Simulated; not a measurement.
## As: the effect of functional

As:

```
CELL_PARAMETERS angstrom
1.83709 -5.53642 0.00000
1.83709 5.53642 0.00000
0.00000 0.00000 4.49960
ATOMIC_POSITIONS crystal
As 0.39000 0.61000 0.56000
As 0.89000 0.11000 0.94000
As 0.61000 0.39000 0.44000
As 0.11000 0.89000 0.06000
```

This isn't the form of As at room conditions, which is rhombohedral.

The cell isn't the ideal one: volume scaled by 1.02.

Alike in all runs:

- Program: an electronic-structure code
- Task: single point
- Potentials or basis: all-electron LAPW, scalar-relativistic
- Cutoff: 270 eV (chosen from the basis error)
- Basis error allowed: 0.002 eV/atom
- k mesh: 8 × 8 × 6
- Occupations: fermi-dirac, width 0.05 eV
- Spin: no spin polarisation

```csv
functional,gap on the mesh (eV),pressure (GPa),largest force (eV/Å)
LDA,0.05,-3.1,0.32
PBEsol,?,?,?
r2SCAN,0.17,0.0,0.51
```

What does the run with functional PBEsol give?

gap on the mesh 0.06 eV; pressure -1.6 GPa; largest force 0.21 eV/Å.

A k mesh can miss the band edges.

Runs at the PBE level aren't shown here.

Wall-clock times with 4 atoms in the input: r2SCAN single point, 52 s; LDA single point, 53 s; PBEsol single point, 58 s. They ran on 2 threads of Arm Neoverse V1. This isn't a like-for-like benchmark. The hosts were shared, so the times are rough. The program was a development build.
